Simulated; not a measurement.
**Te2W under changes of volume**

One of the cells (63.616 Å³/atom); the others are scaled copies at fixed shape and fractional positions:

```
W Te
1.0
     3.56060    0.00000    0.00000
    -1.78030    3.08357    0.00000
     0.00000    0.00000   17.38239
W Te
1 2
Cartesian
  0.0000 0.0000 0.0000
  0.0000 2.0557 1.7933
  0.0000 2.0557 15.5891
```

```yaml
Program: an electronic-structure code
Functional: PBE
Potentials_or_basis: built-in PAW
Cutoff: "420 eV (not typed: the program's choice for these potentials)"
k_mesh: 9 × 9 × 2
Occupations: fermi-dirac, width 0.05 eV
Spin: no spin polarisation
```

```csv
volume (Å³/atom),energy over the lowest point (meV/atom),gap on the mesh (eV),largest force (eV/Å)
59.799,?,?,?
61.071,22.76,1.09,0.979
62.343,7.93,1.05,0.618
63.616,0.60,1.02,0.286
64.888,0.00,0.99,0.021
66.160,5.43,0.96,0.304
67.433,16.28,0.93,0.565
```

Problem. What does the run at 59.799 Å³/atom give?

Solution. Energy over the lowest point 45.97 meV/atom; gap on the mesh 1.12 eV; largest force 1.370 eV/Å.

Worked out: A Birch-Murnaghan fit of order 3 (a polynomial in V^(-2/3)) to the other rows has its minimum at 64.37 Å³/atom with B0 = V·E''(V) = 40 GPa and B' = 4.5 at fixed shape and positions, which overstates the stiffness. It gives 45.96 meV/atom at 59.799 Å³/atom, against the run's 45.97. A straight line through the other rows of the gap, of slope -1.59 eV per unit of ln V (its deformation potential), extrapolates to 1.12 eV, against the run's 1.12.

Energies are extrapolated to zero smearing.

Caveats: odd divisions of the mesh miss points on the zone boundary, where band edges often lie, so the gap on the mesh can be too wide; spin-orbit coupling is left out, which moves the levels of the heavy elements.

A mesh can miss the band edges.

Cost: 7 timed runs behind this (PBE single point; inputs of 3 atoms) took 4.3 to 6.6 s of wall time each (median 5.4 s), on 2 threads of Intel Xeon at 2.7 GHz. Launch command: `dft run input.yaml --threads 2 --pin off --max-ram 5120MiB --backend cpu --events-out ev --progress --plain --runs-dir out`. The hosts were shared, so the times are rough. The program was a development build.
